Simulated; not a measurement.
Runs of the program on HfN. It takes space group F-43m (No. 216, cubic). The conventional cell has a = 4.910 Å, b = 4.910 Å, c = 4.910 Å, α = 90.00°, β = 90.00°, γ = 90.00°. Hf (site symmetry -43m) is surrounded by 4 N at 2.13 Å. N (site symmetry -43m) is surrounded by 4 Hf at 2.13 Å. The cell comes from a database or a generator and needn't be the stable form of this composition.

```tsv
task	level	cutoff (eV)	pressure (GPa)	V0 of scaled cells (Å³/atom)	B0 (GPa)
band structure	LDA	392	-9.6	-	-
band structure	PBEsol	392	(b)	-	-
equation of state	r2SCAN	-	-	14.63	202
equation of state	LDA	-	-	(c)	216
equation of state	PBEsol	-	-	(a)	201
```

Alike in all rows: potentials or basis all-electron LAPW, scalar-relativistic; no spin polarisation; cell as given; k mesh 9 × 9 × 9; smearing fermi-dirac 0.05 eV; basis error allowed 0.001 eV/atom.

Q: Fill in the values left out.

A: (a) 14.41; (b) -5.0; (c) 14.08.

Runs at the PBE level aren't shown here.

Cost: 5 timed runs behind this (inputs of 2 atoms) took 22 s to 4.3 min of wall time each (median 2.8 min), on one thread of AMD EPYC 7R43 (Zen 3) or Arm Neoverse V1. The hosts were shared, so the times are rough. The program was a development build.
